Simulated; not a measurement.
# Te2Pt: one crystal by all-electron and frozen-core methods

The same cell of Te2Pt is computed with LAPW, all electrons, frozen-core PAW and datasets made for this crystal, to set the results side by side. The cell is first relaxed from a guess with PAW; it needn't be the stable phase of this composition.

Method: DFT PBE, scalar-relativistic.

1 further run of the same task is left out (it didn't finish).

### Step 1. Starting point

The structure is trigonal, space group P-3m1 (No. 164). Conventional cell: a = 3.899 Å, b = 3.899 Å, c = 6.239 Å, α = 90.00°, β = 90.00°, γ = 120.00°. Pt (site symmetry -3m) is surrounded by 6 Te at 2.74 Å. Te (site symmetry 3m) has 3 Pt at 2.74 Å as nearest neighbours.

Coordinates:

```xyz
3
Lattice="3.8994 0.0000 0.0000 -1.9497 3.3769 0.0000 0.0000 0.0000 6.2390" Properties=species:S:1:pos:R:3 pbc="T T T"
Pt    0.0000    0.0000    0.0000
Te    0.0000    2.2513    1.5597
Te    1.9497    1.1256    4.6792
```

Atoms are numbered in the order of the input: Pt1, Te2, Te3.

### Step 2. Relaxing the guess with PAW

Contents of input.yaml:

```yaml
crystal:
  lattice:
    - [3.8993644183, 0.0, 0.0]
    - [-1.9496822091, 3.3769486448, 0.0]
    - [0.0, 0.0, 6.2389830692]
  atoms:
    - { symbol: Pt, position: [0.0, 0.0, 0.0] }
    - { symbol: Te, position: [0.3333333333, 0.6666666667, 0.25] }
    - { symbol: Te, position: [0.6666666667, 0.3333333333, 0.75] }
kpoints:
  mp_grid: { grid: [10, 10, 6] }
scf:
  occupations: { method: fermi_dirac, width: 0.05 }
hamiltonian:
  xc: pbe
  pseudopotentials: { kind: paw }
output:
  forces: true
  stress: true
  write_density: true
  write_potential: true
  elf: true
  volumetric_format: npy
relax:
  f_tol: 0.005
  max_steps: 80
  cell: {}
```

Started as:

```sh
$ dft run input.yaml --threads 1 --pin off --max-ram 3072MiB --backend cpu --events-out ev --progress --plain --runs-dir out
```

Further steps of the session: LAPW, all electrons; Frozen-core PAW; Datasets made for this crystal.

What does the calculation give? Wanted: pressure; gap; Bader charges; highest ELF.

**Answer**, as computed:

```
           quantity                                            value
           pressure  LAPW 0.00, PAW -0.01, crystal datasets 0.00 GPa
         gap (LAPW)                                             none
Bader charges (PAW)                           Pt1 -0.45, Te2 +0.23 e
  highest ELF (PAW)                             0.72, 1.23 Å from Te
```

**Reading.** The pressure is within half a GPa of zero, so the volume is close to equilibrium at this level. There is no gap at this level; the crystal is a metal here. Te 5p carries the largest share, 67 %, of the projected states within 0.3 eV of the Fermi level. The projection holds only the free atom's occupied shells (Pt 6s, Pt 5d, Te 5s, Te 5p in this range). The field gradient at Pt1, the largest by crystal datasets, is 6.65 by PAW and 6.87 by crystal datasets (10²¹ V/m²), within 5 %. Spin–orbit coupling is left out, which moves gradients at and beside heavy atoms by some per cent and at worst by a factor of two. PAW lies less than 0.01 GPa from LAPW in pressure. The price, with the outputs that each input asks for: 2 min for LAPW against 29 s for PAW, about 4 to one. Spin-orbit coupling is left out, though the cell holds Pt; in elements this heavy it can shift bands and gaps by tenths of an eV. Measured lattice constant a of Te2Pt: 4.025 Å (quoted in “New three-dimensional dispersion in the type-II Dirac semimetals PtTe2 and PdTe2 revealed through Angle Resolved Photoemission Spectroscopy”, 2024, arxiv:2312.15371). This calculation gives 4.090 Å (+1.6 %). 2 values of this kind are on record in papers (4.025 to 4.0257 Å); this one was drawn at random among those near their median. That is the cell relaxed with DFT. A measured lattice constant c of Te2Pt is 5.224 Å (quoted in “New three-dimensional dispersion in the type-II Dirac semimetals PtTe2 and PdTe2 revealed through Angle Resolved Photoemission Spectroscopy”, 2024, arxiv:2312.15371); the calculated 5.383 Å misses it by +3.0 %. 2 values of this kind are on record in papers (5.2235 to 5.224 Å); this one was drawn at random among those near their median. The calculation is for a static lattice.

**Sources of the measured values.**

From “New three-dimensional dispersion in the type-II Dirac semimetals PtTe2 and PdTe2 revealed through Angle Resolved Photoemission Spectroscopy”, 2024, arxiv:2312.15371, for a bulk crystal of Te2Pt: lattice constant a 4.025 Å; lattice constant c 5.224 Å.

Time and hardware: 4 timed runs behind this (inputs of 3 atoms) needed 25 s to 2 min of wall time each, on one thread of Arm Neoverse V2. The hosts were shared, and the program was a development build.
